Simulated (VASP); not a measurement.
Crystal: SiO2.

```
Si O
1.0
     4.91656    0.00000    0.00000
    -2.45828    4.25786    0.00000
     0.00000    0.00000    5.43163
Si O
3 6
Direct
  0.46880 0.00000 0.66667
  0.53120 0.53120 0.00000
  0.00000 0.46880 0.33333
  0.73144 0.14454 0.45218
  0.85546 0.58690 0.11885
  0.41310 0.26856 0.78551
  0.26856 0.41310 0.21449
  0.58690 0.85546 0.88115
  0.14454 0.73144 0.54782
```

The cell comes from a database or a generator and needn't be the stable form of this composition.

Base run:

```yaml
Program: VASP 6.6.1
Functional: PBE
Potentials_or_basis: VASP PAW PBE potentials, release 64 (Si, O)
Cutoff: 520 eV
k_mesh: 6 × 6 × 6
Occupations: gaussian, width 0.02 eV
Spin: no spin polarisation
```

Its results: band gap on the k mesh 5.95 eV, indirect (least direct gap 6.25 eV); pressure 5.7 GPa; largest force 0.280 eV/Å.

Question: The run is repeated on the same cell with these changes: functional from PBE to LDA; potentials or basis from VASP PAW PBE potentials, release 64 (Si, O) to VASP PAW LDA potentials, release 64 (Si, O). What comes out?

Answer: Band gap on the k mesh 5.71 eV, indirect (least direct gap 6.03 eV); pressure -1.3 GPa; largest force 0.034 eV/Å.

Wall-clock times with 9 atoms in the input: PBE band structure, 2.2 min; LDA band structure, 2.8 min. They ran on 2 MPI ranks of Intel Xeon 6975P-C (Granite Rapids). Launch command: `mpirun -np 2 vasp_std > vasp.out`. Each time covers all that its run computed. The hosts were shared with other jobs.
